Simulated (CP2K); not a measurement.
**InTe: equation of state with PBEsol**

Crystal: InTe.

```
CELL_PARAMETERS angstrom
4.35578 0.00000 0.00000
2.17789 3.77221 0.00000
2.17789 1.25740 3.55648
ATOMIC_POSITIONS crystal
Te 0.50000 0.50000 0.50000
In 0.00000 0.00000 0.00000
```

```json
{
 "Program": "CP2K 2026.2",
 "Task": "equation of state",
 "Functional": "PBEsol",
 "Potentials or basis": "POTENTIAL_UZH Te GTH-PBE-q6, In GTH-PBE-q13; TZVP-MOLOPT-PBE-GTH basis",
 "Density cutoff": "6123 eV",
 "k mesh": "8 × 8 × 8",
 "Occupations": "fermi-dirac, width 0.05 eV",
 "Spin": "no spin polarisation"
}
```

```yaml
Equilibrium_volume: 29.84 Å³/atom
Bulk_modulus: 47 GPa
Pressure_derivative_of_the_bulk_modulus: 5.1
```

Energy against volume, from the lowest point:
```tsv
volume (Å³/atom)	energy (meV/atom)
27.465	32.99
28.049	17.97
28.634	7.83
29.218	2.00
29.802	0.00
30.387	1.39
30.971	5.81
```

All runs of the series together: 3.5 min on 2 threads of Arm Neoverse V2, on a shared host.

Caveat: the potentials were made for another functional, which shifts forces and pressure; the basis of atomic orbitals isn't converged, which shifts pressures, moduli and gaps. The run has no spin-orbit coupling, so splittings on Te are missing.
